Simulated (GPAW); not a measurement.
## YRh in GPAW: convergence with convergence criteria

Input of the first run (convergence criteria density=0.001 energy=0.01 eigenstates=0.0001); the others differ in this setting and in those tied to it:

Contents of run.py:

```python
from ase.dft.bandgap import bandgap
from ase.io import read, write
from ase.units import GPa
from gpaw import GPAW, PW, setup_paths

setup_paths.insert(0, '.')

atoms = read('POSCAR')

calc = GPAW(mode=PW(600),
            xc='PBEsol',
            kpts={'size': (8, 8, 8), 'gamma': True},
            occupations={'name': 'fermi-dirac', 'width': 0.05},
            nbands=26,
            convergence={'density': 0.001, 'energy': 0.01, 'eigenstates': 0.0001},
            maxiter=100,
            txt='gpaw.txt')
atoms.calc = calc
energy = atoms.get_potential_energy()
forces = atoms.get_forces()
stress = atoms.get_stress()
calc.write('gs.gpw')
write('result.traj', atoms)
print(f'Energy: {energy:.6f} eV')
print('Forces (eV/A):')
print(forces.round(4))
print('Stress (GPa):', (stress / GPa).round(3))
print('Fermi level:', round(calc.get_fermi_level(), 4), 'eV')
print(f'Gap: {bandgap(calc)[0]:.4f} eV, direct: {bandgap(calc, direct=True)[0]:.4f} eV')
```

POSCAR

```
YRh
1.0
    3.4070000000      0.0000000000      0.0000000000
    0.0000000000      3.4070000000      0.0000000000
    0.0000000000      0.0000000000      3.4070000000
Rh Y
1 1
Direct
    0.0000000000      0.0000000000      0.0000000000
    0.5000000000      0.5000000000      0.5000000000
```

Potentials or basis: PAW data sets generated in the run's folder for this functional, pw.

Command:

```console
$ gpaw-setup -f PBEsol Rh Y
$ OMP_NUM_THREADS=1 python run.py
```

Hardware: 1 thread of Arm Neoverse V1, on a shared host.

```tsv
convergence criteria	energy less the tightest run, at zero smearing (meV/atom)	pressure (GPa)	SCF cycles	CPU time (s)	peak memory (GiB)
density=0.001 energy=0.01 eigenstates=0.0001	0.01	-2.11	7	18	0.16
default	0.00	-1.94	9	23	0.16
density=1e-05 energy=1e-05	0.00	-1.94	11	25	0.16
density=1e-05 forces=0.0001	0.00	-1.94	12	25	0.16
density=1e-06 energy=1e-06 eigenstates=1e-10	0.00	-1.94	12	27	0.16
```

Against the tightest run, the energy stays within 1 meV/atom from density=0.001 energy=0.01 eigenstates=0.0001 on; the pressure stays within 0.1 GPa from default on. The tightest run that finished is the yardstick and may itself not be fully converged.
